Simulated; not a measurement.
Runs of the program on LaI2. The structure is tetragonal, space group I4/mmm (No. 139). Conventional cell: a = 3.922 Å, b = 3.922 Å, c = 13.970 Å, α = 90.00°, β = 90.00°, γ = 90.00°. La (site symmetry 4/mmm) has 8 I at 3.35 Å as nearest neighbours. I (site symmetry 4mm) has 4 La at 3.35 Å and 1 I at 3.77 Å as nearest neighbours.

```csv
level,U,hubbard projectors,double counting,gap on the mesh (eV),pressure (GPa),relaxed volume (Å³/atom)
LDA+U,La f U = 2 eV,ortho-atomic (the default),fll (the default),none,0.0,33.81
LDA+U,La f U = 3 eV,ortho-atomic (the default),fll (the default),none,0.0,33.92
LDA+U,La f U = 1 eV,ortho-atomic (the default),fll (the default),none,0.0,33.70
LDA+U,La f U = 6 eV,ortho-atomic (the default),fll (the default),none,0.0,(b)
LDA+U,La f U = 5 eV,ortho-atomic (the default),fll (the default),none,0.0,34.10
LDA+U,La f U = 8 eV,ortho-atomic (the default),fll (the default),none,0.0,34.30
LDA,-,-,-,none,0.0,(a)
LDA+U,La f U = 4 eV,ortho-atomic (the default),fll (the default),none,0.0,34.01
```

Alike in all rows: task relaxation of cell and atoms; potentials or basis built-in PAW; no spin polarisation; cell relaxed; k mesh 10 × 10 × 10; cutoff (eV) 420; smearing fermi-dirac 0.05 eV.

Q: Estimate the missing entries.

A: (a) 33.58; (b) 34.17.

Caveats: the plane-wave basis is chosen anew once the cell has moved, so the energies of steps on either side of that aren't comparable; an odd number of electrons without spin polarisation forces a metal; a magnetic or distorted state may lie lower; the PAW data sets come from PBE, with cores solved anew for the run's functional, which leaves a small shift of forces and pressure; the magnetic or orbital state may not be the lowest (some runs); U without spin polarisation on a metal has little footing (some runs).

A k mesh can miss the band edges, and the runs leave out spin-orbit coupling on I, La.

A gap of «none» marks a metal or a gap under the smearing width.

Wall times with 3 atoms in the input: LDA cell relaxation, 66 s; LDA+U cell relaxation (7 runs), 81 to 99 s each. They ran on 2 threads of Arm Neoverse V1. Launch command: `dft run input.yaml --threads 2 --pin off --max-ram 5632MiB --backend cpu --events-out ev --progress --plain --runs-dir out`. Each time covers all that its run computed. The hosts were shared, so the times are rough. The program was a development build.
